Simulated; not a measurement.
## NbRu: computed properties

All numbers below come from an electronic-structure code, DFT PBE, scalar-relativistic, plane waves, PAW.

Settings: cutoff 420 eV, Γ-centred mesh 14×14×12 on the computed 2-atom cell, Gaussian smearing of 0.10 eV; no spin polarisation.

The structure is relaxed at this level of theory with its symmetry kept. Whether it is the stable form of this composition wasn't checked.

```
Nb Ru
1.0
     3.05912    0.00000    0.00000
     0.00000    3.05912    0.00000
     0.00000    0.00000    3.41670
Nb Ru
1 1
Direct
  0.00000 0.00000 0.00000
  0.50000 0.50000 0.50000
```

Question: Formation energy from the elements' standard states (uncorrected)?

Answer: -0.191 eV/atom.

Question: Density of states at the Fermi level?

Answer: 2.50 states/eV per cell.

Question: Löwdin character within 0.5 eV of the Fermi level?

Answer: Nb 4d 53 %, Ru 4d 40 %.

Question: Bulk modulus?

Answer: 235 GPa.

Question: Its pressure derivative?

Answer: 4.2.

Question: Bader charges (e)?

Answer: Nb (1 in the cell) 1.03, Ru (1 in the cell) -1.03.

Timing: 11 of the runs behind this took 4.8 to 24 s of wall time each (median 13 s), on 1 to 4 threads of AMD EPYC 9R45 (Zen 5), where recorded. Some hosts were shared, so the times are rough. The program was a development build.
